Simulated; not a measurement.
YHg:

```xyz
2
Lattice="3.6800 0.0000 0.0000 0.0000 3.6800 0.0000 0.0000 0.0000 3.6800" Properties=species:S:1:pos:R:3 pbc="T T T"
Hg    0.0000    0.0000    0.0000
Y     1.8400    1.8400    1.8400
```

Base run:

```yaml
Program: an electronic-structure code
Functional: LDA
Potentials_or_basis: all-electron LAPW, relativistic spinors
Cutoff: 180 eV (chosen from the basis error)
Basis_error_allowed: 0.001 eV/atom
k_mesh: 5 × 5 × 5
Occupations: fermi-dirac, width 0.05 eV
Spin: spin-orbit coupling, no magnetisation
```

Its results: pressure -4.2 GPa.

The run is repeated on the same cell with these changes: potentials or basis from all-electron LAPW, relativistic spinors to all-electron LAPW, scalar-relativistic; spin from spin-orbit coupling, no magnetisation to no spin polarisation. What comes out?

Pressure -3.5 GPa.

Caveats: the k mesh is thin for a metal, which can move the energy by tens of meV per atom.

Wall times with 2 atoms in the input: LDA band structure, 10 s; LDA band structure with spin-orbit coupling, 68 s. They ran on one thread of Arm Neoverse V2. Each time covers all that its run computed. The hosts were shared with other jobs. The program was a development build.
